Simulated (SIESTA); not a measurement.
TiAs:

```
As Ti
1.0
     3.68019    0.00000    0.00000
    -1.84009    3.18714    0.00000
     0.00000    0.00000    6.02367
As Ti
2 2
Direct
  0.33333 0.66667 0.25000
  0.66667 0.33333 0.75000
  0.00000 0.00000 0.00000
  0.00000 0.00000 0.50000
```

The cell is a database's computed one.

Base run:

* Program: SIESTA 5.4.2
* Functional: PBEsol
* Potentials or basis: PseudoDojo 0.4 standard (PBEsol files)
* Basis: DZP (energy shift 0.003 Ry; two zetas on semicore shells)
* Grid cutoff: 800 Ry
* Energy shift: 0.003 Ry
* k mesh: 8 × 8 × 5
* Occupations: fermi-dirac, width 0.05 eV
* Spin: no spin polarisation

Its results: band gap on the k mesh none (metal or under the smearing width); pressure -1.8 GPa.

**Question.** The run is repeated on the same cell with these changes: functional from PBEsol to BLYP; potentials or basis from PseudoDojo 0.4 standard (PBEsol files) to PseudoDojo 0.4 standard (PBE files). What comes out?

**Answer.** Band gap on the k mesh none (metal or under the smearing width); pressure 7.8 GPa.

Caveats: the basis of atomic orbitals isn't converged, which shifts pressures, moduli and gaps; the potentials were made for another functional, which shifts forces and pressure (some runs).

Not every run made on this cell is shown here.

Wall-clock times with 4 atoms in the input: PBEsol single point, 1.7 min on one thread of Intel Xeon 6975P-C (Granite Rapids); BLYP band structure, 2.1 min on one thread of Arm Neoverse V2. Launch command of the longer: `siesta TiAs.fdf > TiAs.out 2>&1`. Each time covers all that its run computed. The hosts were shared, so the times are rough.
